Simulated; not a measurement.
# TaC: what SCF settings change

Which SCF settings change the result for TaC, and which only the effort? The default run comes first. The cell (2 atoms) is TaC in the deposited crystal structure (space group Fm-3m). Source: COD entry 9008731; the sample's temperature and pressure aren't taken into account.

Program: an electronic-structure code. Level of theory: DFT PBE, PAW, plane waves, scalar-relativistic. These are calculated values, not measurements.

## Step 1: The starting structure

Symmetry: Fm-3m, No. 225, cubic system. The conventional cell has a = 4.454 Å, b = 4.454 Å, c = 4.454 Å, α = 90.00°, β = 90.00°, γ = 90.00°. Ta (site symmetry m-3m) has 6 C at 2.23 Å as nearest neighbours. C (site symmetry m-3m) is surrounded by 6 Ta at 2.23 Å.

Coordinates:

```cif
data_structure
_symmetry_space_group_name_H-M 'Fm-3m'
_symmetry_Int_Tables_number 225
_cell_length_a 4.4540
_cell_length_b 4.4540
_cell_length_c 4.4540
_cell_angle_alpha 90.000
_cell_angle_beta 90.000
_cell_angle_gamma 90.000
_cell_volume 88.36
loop_
_atom_site_label
_atom_site_type_symbol
_atom_site_symmetry_multiplicity
_atom_site_Wyckoff_symbol
_atom_site_fract_x
_atom_site_fract_y
_atom_site_fract_z
_atom_site_occupancy
Ta1 Ta 4 a 0.00000 0.00000 0.00000 1
C1 C 4 b 0.50000 0.00000 0.00000 1
```

Atoms are counted from 1 in the order of input.yaml (C2 and so on).

After the default run come: Broyden, β 0.7, preconditioner Kerker scaled by the density of states; Methfessel–Paxton smearing, width 0.15 eV; linear mixing, β 0.2, Kerker; cutoff 700 eV; density-residual threshold 1e-11 eV; Broyden, β 0.3, history 4, no preconditioner; iteration limit 8; one k-point (Gamma), no switch to direct minimisation.

The search for lower states is off throughout, and inputs that name a mixer don't switch to direct minimisation unless they say so. Spin polarisation is off.

## Step 2: Default SCF settings

Input file input.yaml:

```yaml
crystal:
  lattice:
    - [0.0, 2.227, 2.227]
    - [2.227, 0.0, 2.227]
    - [2.227, 2.227, 0.0]
  atoms:
    - { symbol: Ta, position: [0.0, 0.0, 0.0] }
    - { symbol: C, position: [0.5, 0.5, 0.5] }
hamiltonian:
  xc: pbe
  pseudopotentials: { kind: paw }
basis:
  ecutwfc: 420
kpoints:
  mp_grid: { grid: [12, 12, 12] }
scf:
  occupations: { method: fermi_dirac, width: 0.1 }
  lower_state_search: "off"
output:
  forces: true
  stress: true
  write_density: true
  write_potential: true
  elf: true
  volumetric_format: npy
```

Command:

```bash
> dft run input.yaml --threads 2 --pin off --max-ram 5120MiB --backend cpu --events-out ev --progress --plain --runs-dir out
```

**Question.** Each change named above is then made alone on this input. How many iterations does the default take, and what do the changes move? Wanted: largest shift of the free energy by occupations, cutoff, mesh or field.

The runs gave:

| quantity | value |
| --- | --- |
| default run | 6 iterations, with no gap on the k-mesh |
| fewest iterations to that state among the runs shown | 5 (Broyden, β 0.7, preconditioner Kerker scaled by the density of states) |
| most iterations to it | 26 (linear mixing, β 0.2, Kerker) |
| runs that end in another state, among changes of path alone | 0 |
| largest shift of the free energy by occupations, cutoff, mesh or field | +10144 meV/atom (one k-point (Gamma), no switch to direct minimisation) |

What this shows: The default and the runs that change only the path, 5 in all, end in one state, in 5 to 26 iterations. Occupations, cutoff, mesh and fields change the problem that is solved, not just the path; the largest shift here is that of “one k-point (Gamma), no switch to direct minimisation”. Other settings tried on this cell gave no result: Anderson, β 3.0, history 8 (input refused). Counts include iterations that the program adds to test a close, so a difference of one or two ranks nothing. The starting density is a sum of atomic densities corrected by a trained network, so it is already close to self-consistency.

**Sources of the measured values.**

Rietveld refinement of X-ray data from a commercial powder gives $a = 4.4557 \pm 0.0001$ Å at room temperature [1]. A 150 nm sputtered (111) film on sapphire, annealed at 1600 °C, is slightly rhombohedral, with a cell angle of 89.7° [2]; this describes the supported film, not the bulk cubic phase.

Magnetic susceptibility places the superconducting transition at 10.3 K both in loose powder [1] and in a flux-grown single crystal [3]. An s-wave fit to the crystal's specific heat gives a lower 9.7 K [3]. A 3 nm epitaxial (111) film on 4H-SiC has its resistive transition at 9.1 K, which the source considers consistent with stoichiometric cubic TaC [4]. Carbon vacancies, common in this carbide, lower the transition temperature.

The normal-state electronic specific-heat coefficient is $3.1 \pm 0.8$ mJ mol$^{-1}$ K$^{-2}$ for pressed powder [1]. The crystal gives 2.21 mJ mol$^{-1}$ K$^{-2}$, from a fit that left the coefficient free in case part of the sample was not superconducting [3]. Electron-phonon coupling raises this coefficient above the bare band-structure value by a factor $1+\lambda$.

The coupling constant $\lambda$, derived from the McMillan formula with $\mu^* = 0.13$, is $0.65 \pm 0.03$ for the powder [1] and 0.986 for the crystal [3]. With nearly equal transition temperatures, the difference lies in the Debye temperatures used; the larger $\lambda$ rests on a resistive one that is unusually low for so stiff a carbide, and is therefore doubtful.

Sources

[1] "Superconductivity and topological aspects of the rock-salt carbides NbC and TaC" (2020, arXiv:2006.02321)
[2] "Designing low-cost TaC virtual substrates for $Al_xGa_{1-x}N$ epitaxy" (2022, arXiv:2208.11769)
[3] "Superconductivity in centrosymmetric topological superconductor candidate TaC" (2021, arXiv:2102.02003)
[4] "Bottom-up growth of monolayer honeycomb SiC" (2023, arXiv:2301.06498)

Cost: 9 of the runs behind this (inputs of 2 atoms) took 0.35 to 1.5 s of wall time each (median 0.85 s), on 2 threads of Arm Neoverse V2. The hosts were shared with other jobs. The program was a development build.
